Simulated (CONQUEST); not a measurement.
# TePd (P1) in CONQUEST: convergence with k mesh

Aim: find how far k mesh must go before the results for TePd settle, at PBE. This setting moves, with any that are tied to it; all else stays.

All numbers are computed with CONQUEST 1.3; they aren't measurements. Logs are shortened: lines on timing, memory, paths and dates and some standing lists are left out, and cuts for length are marked.

**1. The cell of the first run**

The typed cell holds 8 atoms: a = 4.152 Å, b = 5.672 Å, c = 7.192 Å, α = 90.00°, β = 90.00°, γ = 90.00°.

The cell isn't the ideal one: atoms moved at random.

**2. With k mesh 1 × 1 × 1**

Conquest_input reads:

```
IO.Title TePd
IO.Coordinates coords.dat
IO.FractionalAtomicCoords T
IO.Iprint 2
IO.Iprint_init 1
General.NumberOfSpecies 2
General.PseudopotentialType hamann
AtomMove.TypeOfRun static
AtomMove.FullStress T
Grid.GridCutoff 120
DM.SolutionMethod diagon
Diag.MPMesh T
Diag.GammaCentred T
Diag.MPMeshX 1
Diag.MPMeshY 1
Diag.MPMeshZ 1
Diag.kT 0.00183747
minE.SCTolerance 1e-6
SC.MaxIters 100
IO.AtomChargeOutput T
%block ChemicalSpeciesLabel
1 127.600 Te
2 106.420 Pd
%endblock
```

coords.dat reads:

```
    7.8463318421     0.0000000000     0.0000000000
    0.0000000000    10.7183376063     0.0000000000
    0.0000000000     0.0000000000    13.5902454033
8
  0.4939645000   0.7450860000   0.8717445000 1 T T T
  0.9939645000   0.7450860000   0.3717445000 1 T T T
  0.0219155000   0.2091610000   0.6844425000 1 T T T
  0.5219155000   0.2091610000   0.1844425000 1 T T T
  0.4480345000   0.4897200000   0.5000465000 2 T T T
  0.9480345000   0.4897200000   0.0000465000 2 T T T
  0.0265745000   0.9817420000   0.9707955000 2 T T T
  0.5265745000   0.9817420000   0.4707955000 2 T T T
```

Potentials or basis: PseudoDojo NC PBE, DZP, grid cutoff 120 Ha.

Command:

```
$ OMP_NUM_THREADS=1 Conquest
```

It took 64 s on 1 thread of Intel Xeon Platinum 8488C (Sapphire Rapids), shared host; peak memory 1.6 GiB.

Results:

```yaml
Free_energy: -26154.5741 eV
Pressure: 19.7 GPa
Largest_force: 4.104 eV/Å
Band_gap_on_the_k_mesh: none (metal or under the smearing width)
Mulliken_charges: Te +0.28, +0.26; Pd -0.26, -0.28 e
```

**3. With k mesh 2 × 1 × 1**

Conquest_input: that of step 2 with these lines changed.

```diff
@@ -13,3 +13,3 @@
 Diag.GammaCentred T
-Diag.MPMeshX 1
+Diag.MPMeshX 2
 Diag.MPMeshY 1
```

coords.dat is that of step 2.

Potentials or basis: PseudoDojo NC PBE, DZP, grid cutoff 120 Ha.

Command:

```
$ OMP_NUM_THREADS=1 Conquest
```

Wall time 67 s (1 thread of Intel Xeon Platinum 8488C (Sapphire Rapids), shared host); peak memory 1.6 GiB.

Results:

* Free energy: -26159.0425 eV
* Pressure: 16.2 GPa
* Largest force: 3.826 eV/Å
* Band gap on the k mesh: none (metal or under the smearing width)
* Mulliken charges: Te +0.29, +0.32; Pd -0.25, -0.36 e

**4. With k mesh 2 × 2 × 2**

Conquest_input: that of step 3 with these lines changed.

```diff
@@ -14,4 +14,4 @@
 Diag.MPMeshX 2
-Diag.MPMeshY 1
-Diag.MPMeshZ 1
+Diag.MPMeshY 2
+Diag.MPMeshZ 2
 Diag.kT 0.00183747
```

coords.dat is that of step 3.

Command:

```
$ OMP_NUM_THREADS=1 Conquest
```

Wall time 65 s (1 thread of Intel Xeon Platinum 8488C (Sapphire Rapids), shared host); peak memory 1.6 GiB.

What came out:

| Item | Value |
| --- | --- |
| Free energy | -26160.2653 eV |
| Pressure | 14.6 GPa |
| Largest force | 3.578 eV/Å |
| Band gap on the k mesh | none (metal or under the smearing width) |
| Mulliken charges | Te +0.36, +0.32; Pd -0.29, -0.38 e |

**5. With k mesh 3 × 2 × 2**

Conquest_input: that of step 4 with these lines changed.

```diff
@@ -13,3 +13,3 @@
 Diag.GammaCentred T
-Diag.MPMeshX 2
+Diag.MPMeshX 3
 Diag.MPMeshY 2
```

coords.dat is that of step 4.

Command:

```
$ OMP_NUM_THREADS=1 Conquest
```

Run time: 71 s. Hardware: 1 thread of Intel Xeon Platinum 8488C (Sapphire Rapids), shared host; peak memory 1.6 GiB.

What came out:

* Free energy: -26160.7483 eV
* Pressure: 14.3 GPa
* Largest force: 3.571 eV/Å
* Band gap on the k mesh: none (metal or under the smearing width)
* Mulliken charges: Te +0.34, +0.32; Pd -0.29, -0.38 e

**6. With k mesh 4 × 3 × 2**

Conquest_input: that of step 5 with these lines changed.

```diff
@@ -13,4 +13,4 @@
 Diag.GammaCentred T
-Diag.MPMeshX 3
-Diag.MPMeshY 2
+Diag.MPMeshX 4
+Diag.MPMeshY 3
 Diag.MPMeshZ 2
```

coords.dat is that of step 5.

Potentials or basis: PseudoDojo NC PBE, DZP, grid cutoff 120 Ha.

Command:

```
$ OMP_NUM_THREADS=1 Conquest
```

Run time: 74 s. Hardware: 1 thread of Intel Xeon Platinum 8488C (Sapphire Rapids), shared host; peak memory 1.6 GiB.

It converged, with:

```yaml
Free_energy: -26160.6360 eV
Pressure: 14.7 GPa
Largest_force: 3.484 eV/Å
Band_gap_on_the_k_mesh: none (metal or under the smearing width)
Mulliken_charges: Te +0.34, +0.33; Pd -0.29, -0.38 e
```

**7. With k mesh 5 × 4 × 3**

Conquest_input: that of step 6 with these lines changed.

```diff
@@ -13,5 +13,5 @@
 Diag.GammaCentred T
-Diag.MPMeshX 4
-Diag.MPMeshY 3
-Diag.MPMeshZ 2
+Diag.MPMeshX 5
+Diag.MPMeshY 4
+Diag.MPMeshZ 3
 Diag.kT 0.00183747
```

coords.dat is that of step 6.

Command:

```
$ OMP_NUM_THREADS=1 Conquest
```

Run time: 87 s. Hardware: 1 thread of Intel Xeon Platinum 8488C (Sapphire Rapids), shared host; peak memory 1.6 GiB.

It converged, with:

| Item | Value |
| --- | --- |
| Free energy | -26160.6125 eV |
| Pressure | 14.5 GPa |
| Largest force | 3.461 eV/Å |
| Band gap on the k mesh | none (metal or under the smearing width) |
| Mulliken charges | Te +0.34, +0.32; Pd -0.29, -0.37 e |

**8. With k mesh 6 × 4 × 3**

Conquest_input: that of step 7 with these lines changed.

```diff
@@ -13,3 +13,3 @@
 Diag.GammaCentred T
-Diag.MPMeshX 5
+Diag.MPMeshX 6
 Diag.MPMeshY 4
```

coords.dat is that of step 7.

Command:

```
$ OMP_NUM_THREADS=1 Conquest
```

Run time: 97 s. Hardware: 1 thread of Intel Xeon Platinum 8488C (Sapphire Rapids), shared host; peak memory 1.6 GiB.

The run converged. Its results:

| Property | Result |
| --- | --- |
| Free energy | -26160.5945 eV |
| Pressure | 14.7 GPa |
| Largest force | 3.497 eV/Å |
| Band gap on the k mesh | none (metal or under the smearing width) |
| Mulliken charges | Te +0.34, +0.32; Pd -0.29, -0.37 e |

**9. With k mesh 7 × 5 × 4**

Conquest_input: that of step 8 with these lines changed.

```diff
@@ -13,5 +13,5 @@
 Diag.GammaCentred T
-Diag.MPMeshX 6
-Diag.MPMeshY 4
-Diag.MPMeshZ 3
+Diag.MPMeshX 7
+Diag.MPMeshY 5
+Diag.MPMeshZ 4
 Diag.kT 0.00183747
```

coords.dat is that of step 8.

Potentials or basis: PseudoDojo NC PBE, DZP, grid cutoff 120 Ha.

Command:

```
$ OMP_NUM_THREADS=1 Conquest
```

It took 2.2 min on 1 thread of Intel Xeon Platinum 8488C (Sapphire Rapids), shared host; peak memory 1.6 GiB.

It converged, with:

| Quantity | Value |
| --- | --- |
| Free energy | -26160.6202 eV |
| Pressure | 14.7 GPa |
| Largest force | 3.466 eV/Å |
| Band gap on the k mesh | none (metal or under the smearing width) |
| Mulliken charges | Te +0.34, +0.32; Pd -0.29, -0.37 e |

**10. With k mesh 8 × 6 × 5**

Conquest_input: that of step 9 with these lines changed.

```diff
@@ -13,5 +13,5 @@
 Diag.GammaCentred T
-Diag.MPMeshX 7
-Diag.MPMeshY 5
-Diag.MPMeshZ 4
+Diag.MPMeshX 8
+Diag.MPMeshY 6
+Diag.MPMeshZ 5
 Diag.kT 0.00183747
```

coords.dat is that of step 9.

Command:

```
$ OMP_NUM_THREADS=1 Conquest
```

Wall time 3 min (1 thread of Intel Xeon Platinum 8488C (Sapphire Rapids), shared host); peak memory 1.6 GiB.

Results (log left out):

- Free energy: -26160.6283 eV
- Pressure: 14.6 GPa
- Largest force: 3.467 eV/Å
- Band gap on the k mesh: none (metal or under the smearing width)
- Mulliken charges: Te +0.34, +0.32; Pd -0.29, -0.37 e

**11. With k mesh 9 × 7 × 6**

Conquest_input: that of step 10 with these lines changed.

```diff
@@ -13,5 +13,5 @@
 Diag.GammaCentred T
-Diag.MPMeshX 8
-Diag.MPMeshY 6
-Diag.MPMeshZ 5
+Diag.MPMeshX 9
+Diag.MPMeshY 7
+Diag.MPMeshZ 6
 Diag.kT 0.00183747
```

coords.dat is that of step 10.

Potentials or basis: PseudoDojo NC PBE, DZP, grid cutoff 120 Ha.

Command:

```
$ OMP_NUM_THREADS=1 Conquest
```

Output:

```text
Simulation cell dimensions:     7.8463 a0 x    10.7183 a0 x    13.5902 a0

      Atomic coordinates (a0)
         Atom         X         Y         Z  Species
            1    3.8758    7.9861   11.8472        1
            2    7.7990    7.9861    5.0521        1
            3    0.1720    2.2419    9.3017        1
            4    4.0951    2.2419    2.5066        1
            5    3.5154    5.2490    6.7958        2
            6    7.4386    5.2490    0.0006        2
            7    0.2085   10.5226   13.1933        2
            8    4.1317   10.5226    6.3982        2

         Monkhorst-Pack mesh:   9 x   7 x   6 gamma-centred
        This calculation includes non-local pseudopotentials,
         with a maximum core radius of      7.49289703

    Job title: TePd
    Job to be run: static calculation

    Ground state search:
      Support functions represented with PAO basis
      1:1 PAO to SF mapping
      Non-spin-polarised electrons
      Solving for the K matrix using diagonalisation
      Using Fermi-Dirac smearing

    Integration grid size:     40 x   60 x   72

    Integration grid spacing:  0.196 a0 x 0.179 a0 x 0.189 a0

    Number of species:  2
    --------------------------------------------------------
    |   #  mass (au)  Charge (e)  SF Rad (a0)  NSF  Label  |
    --------------------------------------------------------
    |   1    127.600      16.000        7.258   18  Te     |
    |   2    106.420      18.000        7.846   19  Pd     |
    --------------------------------------------------------
          SCF tolerance:                 0.00000100
          SCF iterations:               100

    The functional used will be GGA PBE96

           radial cut-off to be used is taken to be max PAO cut-off radius for this species:    6.952265

           greatest ang. mom. for making density from PAOs:  2

           radial cut-off to be used is taken to be max PAO cut-off radius for this species:    7.492897

           greatest ang. mom. for making density from PAOs:  2
    Minimum blocs/proc is     2700. Maximum blocs/proc is     2700
    set_atom_dens: In set_atomic_density, electrons :     136.000000000000
 matrix_size & matrix_size_padH =          148         148

    Screened ion int: energy:    -753.908087536769 Ha

    new_SC_potl: Starting.  Tolerance:  0.10000E-05

    PulayMixSC: Starting Pulay mixing, A_up =  0.500 A_dn =  0.500
    PulayMixSC: Spin non-polarised calculation.
          Harris-Foulkes Energy            :      -961.401963132920400 Ha
          GroundState Energy (E-(1/2)TS)   :      -961.402473073523765 Ha
          Free Energy (E-TS)               :      -961.402983014127017 Ha
          DFT Total Energy                 :      -961.364875162208705 Ha
          Total number of electrons        :       136.000000000002473
    PulayMixSC: Pulay iteration     1 residual:              0.84640E-03
          Harris-Foulkes Energy            :      -961.395128683321900 Ha
          GroundState Energy (E-(1/2)TS)   :      -961.395647168555229 Ha
          Free Energy (E-TS)               :      -961.396165653788444 Ha
          DFT Total Energy                 :      -961.331405529482709 Ha
          Total number of electrons        :       136.000058648442234
    PulayMixSC: Pulay iteration     2 residual:              0.64632E-03
          Harris-Foulkes Energy            :      -961.398408145804524 Ha
          GroundState Energy (E-(1/2)TS)   :      -961.398921290209273 Ha
          Free Energy (E-TS)               :      -961.399434434614136 Ha
          DFT Total Energy                 :      -961.298349044056181 Ha
          Total number of electrons        :       136.000076905931337
    PulayMixSC: Pulay iteration     3 residual:              0.77922E-03
          Harris-Foulkes Energy            :      -961.384903038417633 Ha
          GroundState Energy (E-(1/2)TS)   :      -961.385419044060200 Ha
          Free Energy (E-TS)               :      -961.385935049702766 Ha
          DFT Total Energy                 :      -961.382563838973510 Ha
          Total number of electrons        :       136.000098165159613
    PulayMixSC: Pulay iteration     4 residual:              0.15928E-03
          Harris-Foulkes Energy            :      -961.384571517770610 Ha
          GroundState Energy (E-(1/2)TS)   :      -961.385082786710200 Ha
          Free Energy (E-TS)               :      -961.385594055649790 Ha
          DFT Total Energy                 :      -961.383970454893415 Ha
          Total number of electrons        :       136.000110296585916
    PulayMixSC: Pulay iteration     5 residual:              0.68538E-04
          Harris-Foulkes Energy            :      -961.384442585032275 Ha
          GroundState Energy (E-(1/2)TS)   :      -961.384955908062011 Ha
          Free Energy (E-TS)               :      -961.385469231091747 Ha
          DFT Total Energy                 :      -961.384400769987224 Ha
          Total number of electrons        :       136.000112859531612
    PulayMixSC: Pulay iteration     6 residual:              0.15424E-04
          Harris-Foulkes Energy            :      -961.384436436259648 Ha
          GroundState Energy (E-(1/2)TS)   :      -961.384949227245556 Ha
          Free Energy (E-TS)               :      -961.385462018231465 Ha
          DFT Total Energy                 :      -961.384432546804305 Ha
          Total number of electrons        :       136.000114379017674
    PulayMixSC: Pulay iteration     7 residual:              0.43335E-05
          Harris-Foulkes Energy            :      -961.384435648621889 Ha
          GroundState Energy (E-(1/2)TS)   :      -961.384948584014296 Ha
          Free Energy (E-TS)               :      -961.385461519406817 Ha
          DFT Total Energy                 :      -961.384435365959234 Ha
          Total number of electrons        :       136.000113846187077
    PulayMixSC: Pulay iteration     8 residual:              0.10728E-05
          Harris-Foulkes Energy            :      -961.384435482323624 Ha
          GroundState Energy (E-(1/2)TS)   :      -961.384948384715472 Ha
          Free Energy (E-TS)               :      -961.385461287107432 Ha
          DFT Total Energy                 :      -961.384435405580803 Ha
          Total number of electrons        :       136.000113643066840
    PulayMixSC: Pulay iteration     9 residual:              0.54477E-06
    PulayMixSC: Reached SCF tolerance of  0.54477E-06 after      9 iterations
      | Number of electrons      =       136.000114
      |* band energy as 2Tr[K.H] =      -157.456967438417905 Ha
      |  screened ion-ion energy =      -753.908087536769472 Ha
      |  Ha correction           =         2.780117778527626 Ha
      |  XC correction           =       -52.799495503912688 Ha
      | GS Energy as E-(1/2)TS   =      -961.384948384715472 Ha
      | Free Energy as E-TS      =      -961.385461287107432 Ha
      |* Harris-Foulkes energy   =      -961.384435482323624 Ha
      |* DFT total energy        =      -961.384435405580803 Ha
      |  estimated accuracy      =        -0.000000076742822 Ha

    force: Forces on atoms (Ha/a0)
    force:  Atom   X              Y              Z
    force:     1   0.0096698448  -0.0267797884  -0.0384836712
    force:     2   0.0096698448  -0.0267797884  -0.0384836712
    force:     3  -0.0107409490   0.0347020732  -0.0436857628
    force:     4  -0.0107409490   0.0347020732  -0.0436857629
    force:     5   0.0222392683  -0.0134917121   0.0183269131
    force:     6   0.0222392683  -0.0134917121   0.0183269131
    force:     7  -0.0213633204   0.0057060089   0.0637047749
    force:     8  -0.0213633204   0.0057060089   0.0637047749

    force: Maximum force :        0.06370477(Ha/a0) on atom         8 in z direction
    force: Force Residual:        0.05262946 Ha/a0
    force: Total stress:        -16.25610164     5.05224899     0.75926426 GPa
                             5.05224899   -13.22876675     5.18141512
                             0.75926426     5.18141512   -14.36799372
    force: Average pressure:     14.61762070 GPa

    force: Finished force
    get_E_and_F: Change in energy during last step of electronic optimisation:  0.16630E-06

    BIBLIOGRAPHY: Please consider citing the following references in the conquest.bib file

    CONQUEST:         Bowler2002pt, Miyazaki2004, Nakata2020
    Basis:            Bowler2019
    DM:               Bowler:2006xr
    Pseudopotentials: Hamann2013, Bowler2019
    XC functional:    Perdew1996
```

Run time: 3.9 min. Hardware: 1 thread of Intel Xeon Platinum 8488C (Sapphire Rapids), shared host; peak memory 1.6 GiB.

Results:

- Free energy: -26160.6311 eV
- Pressure: 14.6 GPa
- Largest force: 3.468 eV/Å
- Band gap on the k mesh: none (metal or under the smearing width)
- Mulliken charges: Te +0.34, +0.32; Pd -0.29, -0.37 e

**12. Summary**

```
   k mesh  energy less the tightest run, at zero smearing (meV/atom)  pressure (GPa)  largest force (eV/Å)  SCF cycles  CPU time (s)  peak memory (GiB)
1 × 1 × 1                                                     763.91           19.74                 4.104          10            64                1.6
2 × 1 × 1                                                     204.43           16.18                 3.826          11            67                1.6
2 × 2 × 2                                                      46.61           14.64                 3.578           9            64                1.6
3 × 2 × 2                                                     -15.04           14.29                 3.571          10            71                1.6
4 × 3 × 2                                                      -0.05           14.74                 3.484           9            74                1.6
5 × 4 × 3                                                       2.59           14.55                 3.461           9            87                1.6
6 × 4 × 3                                                       5.33           14.68                 3.497           9            97                1.6
7 × 5 × 4                                                       1.67           14.67                 3.466           9           130                1.6
8 × 6 × 5                                                       0.50           14.63                 3.467           9           180                1.6
9 × 7 × 6                                                       0.00           14.62                 3.468           9           240                1.6
```

Against the tightest run, the energy stays within 1 meV/atom from 8 × 6 × 5 on; the pressure stays within 0.1 GPa from 5 × 4 × 3 on; the largest force stays within 0.005 eV/Å from 7 × 5 × 4 on. Meshes of other sizes hit other points, so gaps and Fermi surfaces needn't settle smoothly. The tightest run that finished is the yardstick and may itself not be fully converged.

Caveats: the basis of atomic orbitals isn't converged, which shifts pressures, moduli and gaps.
